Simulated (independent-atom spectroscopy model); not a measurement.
Simulated microprobe data: single-scattering Monte Carlo (8000 tracks, Dirac elastic cross sections, Joy-Luo stopping), k-ratios against notional pure-element standards, absorption on the way out, no fluorescence or Coster-Kronig feeding. H to Be give no line.

**Question.** At 15 keV and take-off angle 40° a compound of density 12.683 g/cm³ gives the k-ratios Bi Mα 0.320, Pd Lα 0.284, Pb Mα 0.313. It holds only these elements. What is its simplest formula?

**Answer.** The composition follows by iterating the matrix correction: BiPd₂Pb, with mass fractions Bi 33.2 %, Pd 33.8 %, Pb 32.9 %. The matrix corrections, mass fraction over k-ratio, are Bi 1.04, Pd 1.19, Pb 1.05; the escaping fractions of the generated X-rays are Bi 0.80, Pd 0.67, Pb 0.79.

Run: 0.60 s of CPU time on 1 thread of Intel(R) Xeon(R) Processor @ 2.60GHz (shared host), peak memory 0.87 GiB. The time includes the standards where they had not yet been cached.
